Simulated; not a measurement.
# PtPd: changing the pressure

The cell as given:

Symmetry: R-3m, No. 166, trigonal system. The conventional cell has a = 2.767 Å, b = 2.767 Å, c = 13.681 Å, α = 90.00°, β = 90.00°, γ = 120.00°. Pt (site symmetry -3m) is surrounded by 6 Pt at 2.77 Å and 6 Pd at 2.78 Å. Pd (site symmetry -3m) is surrounded by 6 Pd at 2.77 Å and 6 Pt at 2.78 Å.

The cell comes from a database or a generator and needn't be the stable form of this composition.

Kept alike: task relaxation of cell and atoms; functional PBEsol; k mesh 11 × 11 × 11; occupations fermi-dirac, width 0.05 eV; no spin polarisation. Program: an electronic-structure code, all-electron LAPW, scalar-relativistic. The mesh is that of the run's cell of 2 atoms. No spin-orbit coupling.

| pressure, P (GPa) | volume (Å³/atom) |
| --- | --- |
| 0 | 14.737 |
| 5 | 14.458 |
| 10 | 14.210 |
| 20 | 13.779 |
| 30 | 13.417 |

The relaxations keep at least the cell's symmetry (R-3m). For a metal such a mesh leaves the last digits unconverged. The runs follow the start's structure, whether or not it is the stable one at these pressures. P is the pressure aimed at, which the runs meet within some hundredths to tenths of a GPa.

**Question.** What does the pressure change here?

**Answer.** The volume falls from 14.737 to 13.417 Å³/atom between 0 and 30 GPa. The volume falls ever more slowly, since the solid stiffens under load. At the pressures aimed at, which the runs meet within some tenths of a GPa, the step from 0 to 5 GPa gives a mean bulk modulus near 262 GPa, the last step 376 GPa.

Run times: 5 timed runs behind this (PBEsol cell relaxation; inputs of 2 atoms) took 3 to 3.5 min of wall time each (median 3.3 min), on one thread of AMD EPYC 7R13 (Zen 3). Launch command: `dft run input.yaml --threads 1 --pin off --max-ram 3072MiB --backend cpu --events-out ev --progress --plain --runs-dir out`. The hosts were shared with other jobs. The program was a development build.
